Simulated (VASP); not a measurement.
Crystal: HgS.

```
CELL_PARAMETERS angstrom
0.00000 2.92585 2.92585
2.92585 0.00000 2.92585
2.92585 2.92585 0.00000
ATOMIC_POSITIONS crystal
Hg 0.00000 0.00000 0.00000
S 0.75000 0.75000 0.75000
```

Measurements of this composition are mostly on another form, of space group No. 152.

| Property | Result |
| --- | --- |
| Program | VASP 6.6.1 |
| Task | single point |
| Functional | PBE |
| Potentials or basis | VASP PAW PBE potentials, release 64 (Hg, S) |
| Cutoff | 520 eV |
| k mesh | 8 × 8 × 8 |
| Occupations | fermi-dirac, width 0.05 eV |
| Spin | no spin polarisation |

On this cell: pressure 4.6 GPa; largest force zero by symmetry; band gap on the k mesh none (metal or under the smearing width).

The same run follows on a disturbed copy (atoms moved at random, drawn with an rms of 0.05 Å):

```
CELL_PARAMETERS angstrom
0.00000 2.92585 2.92585
2.92585 0.00000 2.92585
2.92585 2.92585 0.00000
ATOMIC_POSITIONS crystal
Hg 0.00555 0.99934 0.99133
S 0.74504 0.74647 0.76036
```

Q: What changes?

A: The energy (extrapolated to zero smearing) moves by +3.4 meV/atom; pressure 4.7 GPa; largest force 0.197 eV/Å; band gap on the k mesh none (metal or under the smearing width).

Forces in eV/Å, atoms in the order of the input:
```
Hg   0.148  0.056 -0.117
S   -0.148 -0.056  0.117
```

Stress tensor (GPa, compression positive):
```
 4.64 -0.70  0.37
-0.70  4.70  0.88
 0.37  0.88  4.67
```

Time and hardware: of two timed runs behind this (PBE single point; inputs of 2 atoms), the shorter took 13 s of wall time and the longer 2 min, on one MPI rank of Intel Xeon Platinum 8488C (Sapphire Rapids). Launch command: `mpirun -np 1 vasp_std > vasp.out`. The hosts were shared, so the times are rough.
